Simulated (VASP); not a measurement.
# TiCo3 (Pm-3m) in VASP: electric field gradients with PBE

Aim: the electric field gradients of TiCo3 with PBE.

Everything below comes from runs of VASP 6.6.1. Logs are shortened: lines on timing, memory, paths and dates and some standing lists are left out, and cuts for length are marked.

### Step 1. The crystal as given

Symmetry: Pm-3m, No. 221, cubic system. Conventional cell: a = 3.614 Å, b = 3.614 Å, c = 3.614 Å, α = 90.00°, β = 90.00°, γ = 90.00°. Ti (site symmetry m-3m) is surrounded by 12 Co at 2.56 Å. Co (site symmetry 4/mmm) has 4 Ti at 2.56 Å and 8 Co at 2.56 Å as nearest neighbours.

### Step 2. Electric field gradients, PBE, collinear spin, typed start

Input file INCAR:

```
PREC = Accurate
ENCUT = 520
EDIFF = 1E-8
ISMEAR = -1
SIGMA = 0.03
LREAL = False
LASPH = True
NELM = 150
ALGO = Fast
ISIF = 2
LWAVE = False
LCHARG = False
ISPIN = 2
MAGMOM = 0 2 2 2
LORBIT = 11
LMAXMIX = 4
GGA = PE
LEFG = True
NBANDS = 32
```

Input file KPOINTS:

```
Automatic mesh
0
Gamma
  9 9 9
```

Input file POSCAR:

```
TiCo3
1.0
    3.6140000000      0.0000000000      0.0000000000
    0.0000000000      3.6140000000      0.0000000000
    0.0000000000      0.0000000000      3.6140000000
Ti Co
1 3
Direct
    0.0000000000      0.0000000000      0.0000000000
    0.0000000000      0.5000000000      0.5000000000
    0.5000000000      0.0000000000      0.5000000000
    0.5000000000      0.5000000000      0.0000000000
```

Potentials or basis: VASP PAW PBE potentials, release 64 (Ti_sv, Co).

Started as:

```bash
cat potpaw_PBE.64/Ti_sv/POTCAR potpaw_PBE.64/Co/POTCAR > POTCAR
mpirun -np 1 vasp_std > vasp.out
```

OUTCAR:

```text
PREC = Accurate
   ENCUT = 520
   EDIFF = 1E-8
   ISMEAR = -1
   LREAL = False
   LASPH = True
   NELM = 150
   ISIF = 2
   ISPIN = 2
   LORBIT = 11
   GGA = PE

 ion  position               nearest neighbor table
   1  0.000  0.000  0.000-   2 2.56   3 2.56   4 2.56   2 2.56   3 2.56   2 2.56   4 2.56   2 2.56
                             3 2.56   4 2.56   3 2.56   4 2.56
   2  0.000  0.500  0.500-   1 2.56   3 2.56   4 2.56   1 2.56   4 2.56   1 2.56   3 2.56   1 2.56
                             3 2.56   4 2.56   4 2.56   3 2.56
   3  0.500  0.000  0.500-   1 2.56   2 2.56   4 2.56   1 2.56   4 2.56   2 2.56   4 2.56   4 2.56
                             1 2.56   2 2.56   1 2.56   2 2.56
   4  0.500  0.500  0.000-   1 2.56   2 2.56   3 2.56   2 2.56   3 2.56   1 2.56   3 2.56   3 2.56
                             1 2.56   2 2.56   2 2.56   1 2.56

  LATTYP: Found a simple cubic cell.
 ALAT       =     3.6140000000

  Lattice vectors:

 A1 = (   3.6140000000,   0.0000000000,   0.0000000000)
 A2 = (   0.0000000000,   3.6140000000,   0.0000000000)
 A3 = (   0.0000000000,   0.0000000000,   3.6140000000)

Analysis of symmetry for initial positions (statically):
=====================================================================
 Subroutine PRICEL returns:
 Original cell was already a primitive cell.

 Routine SETGRP: Setting up the symmetry group for a
 simple cubic supercell.

 Subroutine GETGRP returns: Found 48 space group operations
 (whereof 48 operations were pure point group operations)
 out of a pool of 48 trial point group operations.

The static configuration has the point symmetry O_h .

Analysis of symmetry for dynamics (positions and initial velocities):
=====================================================================
 Subroutine PRICEL returns:
 Original cell was already a primitive cell.

 Routine SETGRP: Setting up the symmetry group for a
 simple cubic supercell.

 Subroutine GETGRP returns: Found 48 space group operations
 (whereof 48 operations were pure point group operations)
 out of a pool of 48 trial point group operations.

The dynamic configuration has the point symmetry O_h .

Analysis of structural, dynamic, and magnetic symmetry:
=====================================================================
 Subroutine PRICEL returns:
 Original cell was already a primitive cell.

 Routine SETGRP: Setting up the symmetry group for a
 simple cubic supercell.

 Subroutine GETGRP returns: Found 48 space group operations
 (whereof 48 operations were pure point group operations)
 out of a pool of 48 trial point group operations.

The overall configuration has the point symmetry O_h .

 Subroutine INISYM returns: Found 48 space group operations
 (whereof 48 operations are pure point group operations),
 and found     1 'primitive' translations

----------------------------------------------------------------------------------------

                                     Primitive cell

  volume of cell :      47.2024

  direct lattice vectors                    reciprocal lattice vectors
     3.614000000  0.000000000  0.000000000     0.276701716  0.000000000  0.000000000
     0.000000000  3.614000000  0.000000000     0.000000000  0.276701716  0.000000000
     0.000000000  0.000000000  3.614000000     0.000000000  0.000000000  0.276701716

  length of vectors
     3.614000000  3.614000000  3.614000000     0.276701716  0.276701716  0.276701716

  position of ions in fractional coordinates (direct lattice)
     0.000000000  0.000000000  0.000000000
     0.000000000  0.500000000  0.500000000
     0.500000000  0.000000000  0.500000000
     0.500000000  0.500000000  0.000000000

  ion indices of the primitive-cell ions
   primitive index   ion index
                 1           1
                 2           2
                 3           3
                 4           4

----------------------------------------------------------------------------------------

 KPOINTS: Automatic mesh

Automatic generation of k-mesh.
 Grid dimensions read from file:
 generate k-points for:    9    9    9

 Generating k-lattice:

  Cartesian coordinates                     Fractional coordinates (reciprocal lattice)
     0.030744635  0.000000000  0.000000000     0.111111111  0.000000000  0.000000000
     0.000000000  0.030744635  0.000000000     0.000000000  0.111111111  0.000000000
     0.000000000  0.000000000  0.030744635     0.000000000  0.000000000  0.111111111

  Length of vectors
     0.030744635  0.030744635  0.030744635

  Shift w.r.t. Gamma in fractional coordinates (k-lattice)
     0.000000000  0.000000000  0.000000000
[... 36 lines left out ...]
   dimension x,y,z NGX =    28 NGY =   28 NGZ =   28
   dimension x,y,z NGXF=    56 NGYF=   56 NGZF=   56
   ions per type =               1   3
   NGX,Y,Z   is equivalent  to a cutoff of  12.88, 12.88, 12.88 a.u.
   NGXF,Y,Z  is equivalent  to a cutoff of  25.76, 25.76, 25.76 a.u.
 SYSTEM =  unknown system
   PREC   = accura    normal or accurate (medium, high low for compatibility)
   ISTART =      0    job   : 0-new  1-cont  2-samecut
   ICHARG =      2    charge: 1-file 2-atom 10-const
   ISPIN  =      2    spin polarized calculation?
   LNONCOLLINEAR =      F non collinear calculations
   LSORBIT =      F    spin-orbit coupling
   LASPH  =      T    aspherical Exc in radial PAW
   ENCUT  =  520.0 eV  38.22 Ry    6.18 a.u.   6.72  6.72  6.72*2*pi/ulx,y,z
   NELM   =    150;   NELMIN=  2; NELMDL= -5     # of ELM steps
   EDIFF  = 0.1E-07   stopping-criterion for ELM
   LREAL  =      F    real-space projection
   EDIFFG = 0.1E-06   stopping-criterion for IOM
   NSW    =      0    number of steps for IOM
   IBRION =     -1    ionic relax: 0-MD 1-quasi-New 2-CG
   NFREE  =      0    steps in history (QN), initial steepest desc. (CG)
   ISIF   =      2    stress and relaxation
   ISYM   =      2    0-nonsym 1-usesym 2-fastsym
   POTIM  = 0.5000    time-step for ionic-motion
   TEBEG  =    0.0;   TEEND  =   0.0 temperature during run
   PSTRESS=    0.0 pullay stress
   NELECT =      39.0000    total number of electrons
   NUPDOWN=      -1.0000    fix difference up-down
   EMIN   =  10.00;   EMAX   =-10.00  energy-range for DOS
   EFERMI =   0.00;   METHOD = LEGACY
   ISMEAR =    -1;   SIGMA  =   0.03  broadening in eV -4-tet -1-fermi 0-gaus
   EFERMI_NEDOS =   21; number of points for ismear=-14 and -15
   IALGO  =     68    algorithm
   IMIX   =      4    mixing-type and parameters
     AMIX     =   0.40;   BMIX     =  1.00
     AMIX_MAG =   1.60;   BMIX_MAG =  1.00
  volume/ion in A,a.u.               =      11.80        79.63
  Fermi-wavevector in a.u.,A,eV,Ry     =   1.536178  2.902956 32.107613  2.359843
  Thomas-Fermi vector in A             =   2.642863
   LORBIT       =     11    0 simple, 1 ext, 2 COOP (PROOUT), +10 PAW based schemes
   GGA     = PE    functional components
   LHFCALC =     F    Hartree Fock is set to
   AEXX    =    0.0000 exact exchange contribution
   IVDW    =     0    specifies the selected vdW correction
   LEPSILON=     F    determine dielectric tensor
   LRPA    =     F    only Hartree local field effects (RPA)
 spin polarized calculation
 RMM-DIIS sequential band-by-band and
  energy-cutoff  :      520.00
  volume of cell :       47.20
 maximum number of plane-waves:      1309
 NGX is ok and might be reduce to    28
   NGX = 13   NGY = 13   NGZ = 13

 number of electron      39.0000027 magnetization       2.6645738

 Free energy of the ion-electron system (eV)
  ---------------------------------------------------
  ext. energy  EPLUGINS =         0.00000000
  ---------------------------------------------------
  free energy    TOTEN  =       -29.99903581 eV

  energy without entropy =      -29.98617899  energy(sigma->0) =      -29.99260740

 E-fermi :  10.0225     XC(G=0): -13.0781

 val. band max:       10.0115461164   @ k =   0.4444   0.2222   0.0000
 cond. band min:      10.0437252234   @ k =   0.3333   0.2222   0.2222
 fundamental gap:      0.0321791070
 Fermi energy:        10.0225119011

 spin component 1

 k-point     1 :       0.0000    0.0000    0.0000
  band No.  band energies     occupation
      1     -46.4093      1.00000
      2     -22.6535      1.00000
      3     -22.6535      1.00000
      4     -22.6535      1.00000
      5       2.0454      1.00000
      6       5.5228      1.00000
[... 805 lines left out ...]
     30      20.1915      0.00000
     31      22.0683      0.00000

 [... further k-points ...]

 spin component 2

 k-point     1 :       0.0000    0.0000    0.0000
  band No.  band energies     occupation
      1     -46.8031      1.00000
      2     -23.0525      1.00000
      3     -23.0525      1.00000
      4     -23.0525      1.00000
      5       1.9809      1.00000
      6       6.0048      1.00000
[... 805 lines left out ...]
     30      20.3103      0.00000
     31      22.2796      0.00000

 [... further k-points ...]

 [bands above 31 left out]

------------------------ aborting loop because EDIFF is reached ----------------------------------------

  FORCE on cell =-STRESS in cart. coord.  units (eV):
  Direction    XX          YY          ZZ          XY          YZ          ZX
  --------------------------------------------------------------------------------------
  -------------------------------------------------------------------------------------
  Total       -0.5833522     -0.5833522     -0.5833522      0.0000000      0.0000000      0.0000000
  in kB      -19.8005376    -19.8005376    -19.8005376      0.0000000      0.0000000      0.0000000
  external PRESSURE =     -19.8005376 kB  Pullay stress =       0.0000000 kB

 VOLUME and BASIS-vectors are now :
 -----------------------------------------------------------------------------
  energy-cutoff  :      520.00
  volume of cell :       47.20
      direct lattice vectors                 reciprocal lattice vectors
     3.614000000  0.000000000  0.000000000     0.276701716  0.000000000  0.000000000
     0.000000000  3.614000000  0.000000000     0.000000000  0.276701716  0.000000000
     0.000000000  0.000000000  3.614000000     0.000000000  0.000000000  0.276701716

 POSITION                                       TOTAL-FORCE (eV/Angst)
 -----------------------------------------------------------------------------------
      0.00000      0.00000      0.00000         0.000000      0.000000      0.000000
      0.00000      1.80700      1.80700         0.000000      0.000000      0.000000
      1.80700      0.00000      1.80700         0.000000      0.000000      0.000000
      1.80700      1.80700      0.00000         0.000000      0.000000      0.000000
 -----------------------------------------------------------------------------------
    total drift:                                0.000000      0.000000      0.000000

  FREE ENERGIE OF THE ION-ELECTRON SYSTEM (eV)
  ---------------------------------------------------
  free  energy   TOTEN  =       -29.9990358122 eV

  energy  without entropy=      -29.9861789895  energy(sigma->0) =      -29.99260740

 Electric field gradients (V/A^2)
---------------------------------------------------------------------
 ion       V_xx      V_yy      V_zz      V_xy      V_xz      V_yz
---------------------------------------------------------------------
   1      -0.000    -0.000     0.000     0.000     0.000    -0.000
   2      18.727    -9.363    -9.363     0.000    -0.000    -0.000
   3      -9.363    18.727    -9.363     0.000     0.000     0.000
   4      -9.363    -9.363    18.727     0.000    -0.000    -0.000
---------------------------------------------------------------------

 Electric field gradients after diagonalization (V/A^2)
 (convention: |V_zz| > |V_xx| > |V_yy|)
----------------------------------------------------------------------
 ion       V_xx      V_yy      V_zz     asymmetry (V_yy - V_xx)/ V_zz
----------------------------------------------------------------------
   1      -0.000    -0.000     0.000       0.227
   2      -9.363    -9.363    18.727       0.000
   3      -9.363    -9.363    18.727       0.000
   4      -9.363    -9.363    18.727       0.000
----------------------------------------------------------------------

           NMR quadrupolar parameters

 Cq : quadrupolar parameter    Cq=e*Q*V_zz/h
 eta: asymmetry parameters     (V_yy - V_xx)/ V_zz
 Q  : nuclear electric quadrupole moment in mb (millibarn)
----------------------------------------------------------------------
 ion       Cq(MHz)       eta       Q (mb)
----------------------------------------------------------------------
   1       0.000       0.227       1.000
   2       0.045       0.000       1.000
   3       0.045       0.000       1.000
   4       0.045       0.000       1.000
----------------------------------------------------------------------

 total charge

# of ion       s       p       d       tot
------------------------------------------
    1        2.262   6.186   1.924  10.372
    2        0.498   0.493   7.301   8.293
    3        0.498   0.493   7.301   8.293
    4        0.498   0.493   7.301   8.293
--------------------------------------------------
tot          3.757   7.666  23.828  35.251

 magnetization (x)

# of ion       s       p       d       tot
------------------------------------------
    1       -0.010  -0.030  -0.408  -0.448
    2       -0.006  -0.028   1.119   1.085
    3       -0.006  -0.028   1.119   1.085
    4       -0.006  -0.028   1.119   1.085
--------------------------------------------------
tot         -0.027  -0.114   2.949   2.807
```

Run time: 2.2 min. Hardware: 1 thread of Intel Xeon Platinum 8488C (Sapphire Rapids), shared host; peak memory 0.22 GiB.

What came out:

```
Free energy                                           : -29.9990 eV
Pressure                                              : -2.0 GPa
Band gap on the k mesh                                : none (metal or under the smearing width)
Net moment                                            : 2.66 μB per cell
Site moments                                          : Ti -0.45; Co +1.08 μB
Valence electrons inside the program's atomic spheres : Ti 10.37; Co 8.29
```

Electric field gradients, principal values (V/Å²):
| atom | Vxx | Vyy | Vzz |
| --- | --- | --- | --- |
| 1 Ti | 0.000 | 0.000 | 0.000 |
| 2 Co | -9.363 | -9.363 | 18.727 |
| 3 Co | -9.363 | -9.363 | 18.727 |
| 4 Co | -9.363 | -9.363 | 18.727 |
